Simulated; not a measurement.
K3Sb (P6_3/mmc) from a database structure, relaxed with r2SCAN. The symmetry is P6_3/mmc (No. 194, hexagonal); conventional cell a = 6.072 Å, c = 10.765 Å, 42.96 Å³ an atom. K has 4 Sb at 3.58–3.94 Å and 1 K at 3.60 Å; K has 3 Sb at 3.51 Å; Sb has 11 K at 3.51–3.94 Å.

5 runs of a PAW code on this cell differ in the functional (and in the settings that go with it). Levels are in eV from each run's valence top; v1 is the last filled band, c1 the first empty one.

Run A, mean stress -1.2 GPa (compression positive):

| point | v2 | v1 | c1 | c2 |
| --- | --- | --- | --- | --- |
| Γ | -0.03 | -0.02 | 0.31 | 2.11 |
| M | -0.01 | 0.00 | 1.70 | 1.80 |
| K | -0.29 | -0.29 | 1.81 | 2.05 |
| A | -0.07 | -0.07 | 1.50 | 1.50 |

Run B, mean stress +0.3 GPa (compression positive):

| point | v2 | v1 | c1 | c2 |
| --- | --- | --- | --- | --- |
| Γ | -0.02 | -0.02 | 0.44 | 2.29 |
| M | -0.01 | 0.00 | 1.74 | 1.87 |
| K | -0.28 | -0.28 | 1.84 | 2.09 |
| A | -0.06 | -0.06 | 1.60 | 1.60 |

Run C, mean stress 0.0 GPa (compression positive):

| point | v2 | v1 | c1 | c2 |
| --- | --- | --- | --- | --- |
| Γ | -0.02 | -0.02 | 0.81 | 2.82 |
| M | -0.01 | 0.00 | 1.97 | 2.15 |
| K | -0.27 | -0.27 | 2.06 | 2.34 |
| A | -0.06 | -0.06 | 1.93 | 1.93 |

Run D, mean stress +0.1 GPa (compression positive):

| point | v2 | v1 | c1 | c2 |
| --- | --- | --- | --- | --- |
| Γ | -0.01 | 0.00 | 0.94 | 2.92 |
| M | -0.02 | -0.01 | 2.26 | 2.43 |
| K | -0.29 | -0.29 | 2.35 | 2.68 |
| A | -0.05 | -0.05 | 2.12 | 2.12 |

Run E, mean stress +0.1 GPa (compression positive):

| point | v2 | v1 | c1 | c2 |
| --- | --- | --- | --- | --- |
| Γ | -0.02 | 0.00 | 1.51 | 3.57 |
| M | -0.02 | -0.01 | 2.89 | 3.08 |
| K | -0.30 | -0.30 | 2.98 | 3.34 |
| A | -0.05 | -0.05 | 2.75 | 2.75 |

**Question.** Match the runs to LDA, PBE, r2SCAN, HSE06, PBE0.

**Answer.** A is LDA, B is PBE, C is r2SCAN, D is HSE06, E is PBE0. In order of the gap: LDA 0.31, PBE 0.44, r2SCAN 0.81, HSE06 0.94, PBE0 1.51 eV.

Calculated for a static, non-magnetic cell.

Spin-orbit coupling is left out, which matters wherever the heavy atoms make up the band edges.

The program warns that its thresholds are loose for a hybrid's stress.

The meshes of the hybrids are coarse, so their gaps aren't converged to the digits shown.

Wall times with 8 atoms in the input: LDA single point, 8.3 s on 2 threads; PBE band structure, 19 s on 2 threads; PBE relaxation, 19 s on 2 threads; r2SCAN single point, 19 s on 2 threads; r2SCAN relaxation, 43 s on 2 threads; HSE06 single point, 79 s on one NVIDIA H100 GPU, with 2 threads; PBE0 single point, 92 s on one NVIDIA H100 GPU, with 2 threads. They ran on 2 threads of AMD EPYC 7R13 (Zen 3), plus one NVIDIA H100 GPU for 2 of the runs. This isn't a like-for-like benchmark. The hosts were shared with other jobs. The program was a development build.
